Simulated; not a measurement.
# Two states of EuSi2

```xyz
6
Lattice="-2.1568 2.1568 6.8402 2.1568 -2.1568 6.8402 2.1568 2.1568 -6.8402" Properties=species:S:1:pos:R:3 pbc="T T T"
Eu    0.0000    0.0000    0.0000
Eu    0.0000    2.1568    3.4201
Si    0.0000    0.0000    5.6637
Si    2.1568    0.0000    2.2436
Si    2.1568    0.0000    4.5966
Si    0.0000    0.0000    8.0167
```

The numbers come from plane-wave PAW DFT: PBE, 420 eV, 6×6×6 Γ-centred k points, fermi-dirac occupations (width 0.0131 eV). Nothing was relaxed.

State A: Eu1 up, Eu2 down (collinear spin). State B: Eu1 up, Eu2 up (collinear spin).

Q: Compare the two self-consistent states.

A: State A is lower by 1.5 meV an atom at zero smearing. So small a gap isn't resolved on this mesh where a state is a metal.

| state | free energy (meV/atom) | largest moment in a small sphere (μB) | net moment (μB/cell) | gap on mesh (eV) | pressure (GPa) | largest force (eV/Å) |
| --- | --- | --- | --- | --- | --- | --- |
| A | 0.0 | 6.67 | 0.00 | metal | -1.7 | 0.27 |
| B | 1.6 | 6.67 | 13.78 | metal | -1.7 | 0.34 |

Origin: a database entry at a rescaled volume. Caveats: the k mesh is coarse if the cell is a metal; f shells without a U or exact exchange are poorly placed.

Time and hardware: of two timed runs behind this (inputs of 6 atoms), the shorter took 3.7 min of wall time and the longer 4.1 min, on one thread (processor not recorded). The program was a development build.
